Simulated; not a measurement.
Crystal: TePd.

```
CELL_PARAMETERS angstrom
4.15210 0.00000 0.00000
-2.07605 3.59582 0.00000
0.00000 0.00000 5.67190
ATOMIC_POSITIONS crystal
Te 0.66667 0.33333 0.75000
Te 0.33333 0.66667 0.25000
Pd 0.00000 0.00000 0.50000
Pd 0.00000 0.00000 0.00000
```

Base run:

| Item | Value |
| --- | --- |
| Program | unnamed code |
| Functional | PBEsol |
| Potentials or basis | all-electron LAPW, scalar-relativistic |
| Cutoff | 237 eV |
| Density cutoff | 949 eV |
| Basis error allowed | 0.002 eV/atom |
| k mesh | 7 × 7 × 5 |
| Occupations | fermi-dirac, width 0.05 eV |
| Spin | no spin polarisation |

Its results: pressure -0.7 GPa.

**Question.** The run is repeated on the same cell with these changes: potentials or basis from all-electron LAPW, scalar-relativistic to all-electron LAPW, non-relativistic. What comes out?

**Answer.** Pressure 2.6 GPa.

Caveats: relativity is left out, which matters for the heavier elements (some runs).

Not every run made on this cell is shown here.

Of two timed runs behind this (inputs of 4 atoms), the shorter took 5.2 s of wall time and the longer 41 s, on 2 threads of AMD EPYC 9R45 (Zen 5) or Intel Xeon at 2.5 GHz (Skylake/Cascade Lake). Among them: PBEsol band structure, 41 s. The hosts were shared, so the times are rough. The program was a development build.
